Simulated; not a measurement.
# LiHF2: relaxation of cell and atoms with PBE

LiHF2:

```
F Li H
1.0
     1.46698    0.84696    4.36669
    -1.46698    0.84696    4.36669
     0.00000   -1.69393    4.36669
F Li H
2 1 1
Direct
  0.58670 0.58670 0.58670
  0.41330 0.41330 0.41330
  0.00000 0.00000 0.00000
  0.50000 0.50000 0.50000
```

The cell comes from a database or a generator and needn't be the stable form of this composition.

* Program: an electronic-structure code
* Task: relaxation of cell and atoms
* Functional: PBE
* Potentials or basis: built-in PAW
* Cutoff: 420 eV (not typed: the program's choice for these potentials)
* k mesh: 11 × 11 × 11
* Occupations: fermi-dirac, width 0.05 eV
* Spin: no spin polarisation

```json
{"Relaxed volume": "8.88 Å³/atom", "Relaxed cell": "a = 4.753 Å, b = 4.753 Å, c = 4.753 Å, α = 37.40°, β = 37.40°, γ = 37.40°", "Space group after relaxing (to 0.05 Å)": "R-3m (No. 166)", "Energy gained by relaxing": "9.6 meV/atom", "Ionic steps": "10", "Pressure after relaxing": "0.0 GPa", "Band gap on the k mesh": "8.06 eV, indirect (least direct gap 8.25 eV)"}
```

Step by step:
| step | energy change (eV) | largest force (eV/Å) | volume (Å³) |
| --- | --- | --- | --- |
| 1 | 0.0000 | 0.0530 | 32.55 |
| 2 | -0.0153 | 0.0518 | 33.48 |
| 3 | -0.0196 | 0.0048 | 34.70 |
| 4 | -0.0194 | 0.0006 | 34.73 |
| 5 | -0.0357 | 0.0013 | 34.73 |
| 6 | -0.0352 | 0.0019 | 35.26 |
| 7 | -0.0344 | 0.0029 | 35.43 |
| 8 | -0.0382 | 0.0031 | 35.43 |
| 9 | -0.0378 | 0.0014 | 35.52 |
| 10 | -0.0383 | 0.0013 | 35.52 |

Final structure:
```cif
data_structure
_symmetry_space_group_name_H-M 'P 1'
_symmetry_Int_Tables_number 1
_cell_length_a 4.7533
_cell_length_b 4.7533
_cell_length_c 4.7533
_cell_angle_alpha 37.398
_cell_angle_beta 37.398
_cell_angle_gamma 37.398
_cell_volume 35.52
loop_
_atom_site_label
_atom_site_type_symbol
_atom_site_fract_x
_atom_site_fract_y
_atom_site_fract_z
_atom_site_occupancy
F1 F 0.58653 0.58653 0.58653 1
F2 F 0.41347 0.41347 0.41347 1
Li1 Li 0.00000 0.00000 0.00000 1
H1 H 0.50000 0.50000 0.50000 1
```

Levels at points of the mesh, in eV from the valence-band top:
```
           k point  band 5  band 6  band 7  band 8  band 9  band 10  band 11  band 12  band 13
(0.00, 0.00, 0.00)   -0.40   -0.40   -0.22   -0.19   -0.19     8.06    12.81    16.63    18.19
```

Run time: 23 s on 2 threads of Arm Neoverse V1, with other jobs on the host, peak memory 0.36 GiB.

Caveat: odd divisions of the mesh miss points on the zone boundary, where band edges often lie, so the gap on the mesh can be too wide; the plane-wave basis is chosen anew once the cell has moved, so the energies of steps on either side of that aren't comparable; the pressure holds a Pulay correction of +0.7 GPa for the finite cutoff. A k mesh can miss the band edges.
